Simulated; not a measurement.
# FeSi2 (Linzhiite) (P4/mmm): equation of state

How stiff is FeSi2 (Linzhiite) in PBEsol, and what volume does it want? The cell is scaled to several volumes.

All numbers are computed with an electronic-structure code; they aren't measurements. Logs are shortened: lines on timing, memory, paths and dates and some standing lists are left out, and cuts for length are marked.

**1. The structure**

Symmetry: P4/mmm, No. 123, tetragonal system. The conventional cell has a = 2.684 Å, b = 2.684 Å, c = 5.128 Å, α = 90.00°, β = 90.00°, γ = 90.00°. Around Fe (site symmetry 4/mmm) lie 8 Si at 2.35 Å and 4 Fe at 2.68 Å. Si (site symmetry 4mm) is surrounded by 4 Fe at 2.35 Å and 5 Si at 2.36 to 2.68 Å.

**2. Equation of state, PBEsol, collinear spin, ferromagnetic start**

Potentials or basis: all-electron LAPW, scalar-relativistic.

This step only gathers the single runs of the series.

What came out:

```yaml
Equilibrium_volume: 12.22 Å³/atom
Bulk_modulus_at_fixed_shape_and_positions: 204 GPa
Pressure_derivative_of_the_bulk_modulus: 4.7
```

Energy against volume, from the lowest point:
```
volume (Å³/atom)  energy (meV/atom)
          11.575              23.21
          11.821               8.19
          12.068               0.71
          12.314               0.00
          12.560               5.36
          12.806              16.13
          13.053              31.64
```

Caveat: the cell was scaled at fixed shape and fractional positions, which overstates the stiffness of a crystal with free parameters, most of all of layers and chains; the starting moments weren't kept.

A run of the PBEsol equation of state behind this (3 atoms in its input) took 2 min on 4 threads of Arm Neoverse V1. The host was shared, and the program was a development build.
